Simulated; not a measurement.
**Contact densities of YTe against volume**

```xyz
2
Lattice="0.0000 3.0803 3.0803 3.0803 0.0000 3.0803 3.0803 3.0803 0.0000" Properties=species:S:1:pos:R:3 pbc="T T T"
Y     0.0000    0.0000    0.0000
Te    3.0803    3.0803    3.0803
```

Atoms are numbered in the order listed.

The cell is the one relaxed in the Materials Project (mp-1708), not relaxed further here; entries there can be hypothetical.

Spin polarisation is left out, and whether a magnetic state lies lower isn't shown here.

Spin–orbit coupling is left out, though it moves levels of the heavy atoms by tenths of an eV or more.

Computed with an electronic-structure code, DFT, PBEsol, all-electron PAW with datasets made for the crystal, scalar-relativistic.

The runs use a Γ-centred 9×9×9 k mesh, Fermi–Dirac smearing of 0.08 eV, cutoff 240 eV (chosen by the program for this cell), no spin polarisation.

The contact density is the mean electron density over the nuclear volume; its changes set Mössbauer isomer shifts. Changes below are taken from the unscaled cell, where it is 443205 e/Å³ at Y1, 1.46644e+06 e/Å³ at Te2.

```
V/V(cell)  P (GPa)  Δρ(0) Y1 (e/Å³)  Δρ(0) Te2 (e/Å³)
   0.9405      1.6             0.44                 ?
   1.0000     -2.5             0.00              0.00
   1.0600     -5.4                ?                 ?
```

Question: Fill in "Δρ(0) Te2 (e/Å³)" for the row "0.9405".

Answer: -1.93.

Question: Give the missing entry: row "1.0600", column "Δρ(0) Te2 (e/Å³)".

Answer: 2.32.

Question: What belongs in the row "1.0600", column "Δρ(0) Y1 (e/Å³)"?

Answer: -0.40.

The datasets are made afresh for each cell, so very small changes are uncertain. Scalar relativity leaves out the p1/2 density at heavy nuclei.

Cost: 3 timed runs behind this (inputs of 2 atoms) needed 4.5 to 8.1 s of wall time each, on one thread of Intel Xeon 6975P-C (Granite Rapids). Launch command: `dft run input.yaml --threads 1 --pin off --max-ram 2048MiB --backend cpu --events-out ev --progress --plain --runs-dir out`. The hosts were shared with other jobs. The program was a development build.
